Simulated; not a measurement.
## ScAl: strain energy, fitted

ScAl, Pm-3m, a = 3.379 Å. The structure is a Materials Project entry; whether it is the stable form wasn't checked. The program: PBE, PAW, 420 eV, Γ-centred 12×12×12 mesh on 2 atoms, Gaussian smearing 0.10 eV; no spin polarisation. Series: uniaxial strain along c, with a, b and atoms relaxed; x is the strain in per cent. y is the free energy over the unstrained cell, V0 = 19.292 Å³/atom.

```tsv
x (%)	y (meV/atom)
-6.0	?
-4.0	3.84
-2.0	0.83
0.0	0.00
2.0	0.67
4.0	2.52
6.0	4.58
```

Problem. Fit y = c2 x² + c3 x³ to the other rows, turn c2 into a modulus, and predict the missing energy.

Solution. Least squares on the rows shown. y = 0.1957 x² − 0.01125 x³. In eV per unit strain² c2 is 1.957; this is Young's modulus along the axis (E = ½ Y V0 ε²): 2 × 1.957 × 160.2 / (19.292) = 33 GPa. At x = -6.0 the fit asked for gives 9.48 meV/atom. The run gave 9.97 meV/atom, so the fit is 0.49 meV/atom too low, 4.9 % of the span of the series, against an rms of 0.06 meV/atom on the fitted rows. The row lies outside the fitted range. With a term in x⁴ added, a fit to the same known rows predicts 9.12 meV/atom, further off still.

Wall time of the runs with 2 atoms in the input, where recorded: PBE single point, 1.9 s; PBE cell relaxation (6 runs), 19 to 20 s each. They ran on one thread (processor not recorded). This isn't a like-for-like benchmark. The program was a development build.
